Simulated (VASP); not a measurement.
**PrP under changes of volume**

One of the cells (25.920 Å³/atom); the others are scaled copies at fixed shape and fractional positions:

```
CELL_PARAMETERS angstrom
0.00000 2.95947 2.95947
2.95947 0.00000 2.95947
2.95947 2.95947 0.00000
ATOMIC_POSITIONS crystal
Pr 0.50000 0.50000 0.50000
P 0.00000 0.00000 0.00000
```

| Quantity | Value |
| --- | --- |
| Program | VASP 6.6.1 |
| Functional | PBE |
| Potentials or basis | VASP PAW PBE potentials, release 64 (Pr, P) |
| Cutoff | 520 eV |
| k mesh | 8 × 8 × 8 |
| Occupations | fermi-dirac, width 0.05 eV |
| Spin | collinear spin, ferromagnetic start |
| Starting moments | [2.0, 0.0] μB |

```tsv
volume (Å³/atom)	energy over the lowest point (meV/atom)	pressure (GPa)
23.887	98.92	2.4
24.396	?	?
24.904	95.31	-0.7
25.920	0.00	-1.9
26.429	7.92	-3.0
26.937	33.36	-3.9
```

What does the run at 24.396 Å³/atom give?

Energy over the lowest point 94.67 meV/atom; pressure 0.7 GPa.

The energies don't lie on one smooth curve, so no fit is given. The run at 24.904 Å³/atom lies farthest off, from a change of basis, grid or state.

Energies are extrapolated to zero smearing.

Caveats: the magnetic or orbital state may not be the lowest; without U or exact exchange the f levels are misplaced, which can close gaps and shift moments and volumes.

Cost: 6 timed runs behind this (PBE equation of state; inputs of 2 atoms) took 2 to 3.5 min of wall time each (median 2.9 min), on one MPI rank of Intel Xeon Platinum 8488C (Sapphire Rapids). Launch command: `mpirun -np 1 vasp_std > vasp.out`. The hosts were shared with other jobs.
